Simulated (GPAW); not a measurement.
Crystal: Fe3Ge.

```xyz
4
Lattice="3.6605 0.0000 0.0000 0.0000 3.6605 0.0000 0.0000 0.0000 3.6605" Properties=species:S:1:pos:R:3 pbc="T T T"
Ge    0.0000    0.0000    0.0000
Fe    1.8303    0.0000    1.8303
Fe    1.8303    1.8303    0.0000
Fe    0.0000    1.8303    1.8303
```

The cell comes from a database or a generator and needn't be the stable form of this composition.

| Property | Result |
| --- | --- |
| Program | GPAW 26.7.0 |
| Task | relaxation of cell and atoms |
| Functional | PBEsol |
| Dispersion | D3(BJ) |
| Potentials or basis | PAW data sets generated in the run's folder for this functional |
| Cutoff | 600 eV |
| Basis | pw |
| k mesh | 7 × 7 × 7 |
| Occupations | fermi-dirac, width 0.05 eV |
| Spin | collinear spin, ferromagnetic start |
| Starting moments | [0.0, 3.0, 3.0, 3.0] μB |

At the start: pressure -14.5 GPa; volume 12.26 Å³/atom.

How do energy, volume and symmetry change on relaxing?

Over 4 steps the energy falls by 44.4 meV/atom and the volume is 11.35 Å³/atom (-7.4 %); space group Pm-3m (No. 221, to 0.05 Å); moment 6.17 μB per cell.

The path:
```tsv
step	energy change (eV)	largest force (eV/Å)	pressure (GPa)	volume (Å³)
1	0.0000	0.0000	-14.53	49.05
2	-0.0493	0.0000	-12.70	48.47
3	-0.1743	0.0000	2.10	44.94
4	-0.1777	0.0000	-0.14	45.40
```

Final structure:
```
Ge Fe
1.0
     3.56729    0.00000    0.00000
     0.00000    3.56729    0.00000
     0.00000    0.00000    3.56729
Ge Fe
1 3
Direct
  0.00000 0.00000 0.00000
  0.50000 0.00000 0.50000
  0.50000 0.50000 0.00000
  0.00000 0.50000 0.50000
```

Caveat: each step starts from the last one's moments, so a moment once lost doesn't come back; the real-space grid changes only in steps as the cell moves; pairwise dispersion overbinds metals, which lowers pressure and volume.

Run time: the PBEsol+D3(BJ) cell relaxation behind this (4 atoms in its input) took 3.2 min on one thread of AMD EPYC 7R43 (Zen 3). The host was shared with other jobs.
